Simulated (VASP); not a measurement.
**Fe2B: single point with r2SCAN**

Fe2B:

```
B Fe
1.0
    -2.58592    2.58592    2.15063
     2.58592   -2.58592    2.15063
     2.58592    2.58592   -2.15063
B Fe
2 4
Cartesian
  0.0000 0.0000 1.0753
  0.0000 0.0000 3.2259
  0.8590 3.4450 0.0000
  1.7269 0.8590 0.0000
  1.7269 -0.8590 2.1506
  0.8590 1.7269 2.1506
```

- Program: VASP 6.6.1
- Task: single point
- Functional: r2SCAN
- Potentials or basis: VASP PAW PBE potentials, release 64 (B, Fe)
- Cutoff: 520 eV
- k mesh: 5 × 5 × 5
- Occupations: gaussian, width 0.0755 eV
- Spin: no spin polarisation
- Dipole correction: no
- Further INCAR settings: ALGO = Normal; EDIFF = 1e-06; NBANDS = 28

| Quantity | Value |
| --- | --- |
| Pressure | -34.4 GPa |
| Largest force | 0.033 eV/Å |
| Band gap on the k mesh | none (metal or under the smearing width) |

Forces on the atoms (eV/Å):
```
B    0.000  0.000  0.000
B    0.000  0.000  0.000
Fe   0.024  0.024  0.000
Fe  -0.024  0.024  0.000
Fe  -0.024 -0.024  0.000
Fe   0.024 -0.024  0.000
```

Stress tensor (GPa, compression positive):
```
-37.42   0.00   0.00
  0.00 -37.42   0.00
  0.00   0.00 -28.47
```

Levels at points of the mesh, in eV from the Fermi level:
```
           k point  band 16  band 17  band 18  band 19  band 20  band 21  band 22  band 23
(0.00, 0.00, 0.00)    -0.78    -0.78    -0.43     0.10     0.10     0.34     1.34     2.11
```

It took 73 s on 1 thread of Intel(R) Xeon(R) Platinum 8488C (Sapphire Rapids), on a shared host, peak memory 0.19 GiB.

Caveat: the k mesh is coarse (spacing up to 0.38 Å⁻¹), so the values aren't converged; the pressure on the cell as given is tens of GPa; the PAW data sets were made with another functional, which shifts forces and pressure a little. Spin polarisation is off, so any magnetic state and its effect on volume and gap are missing.
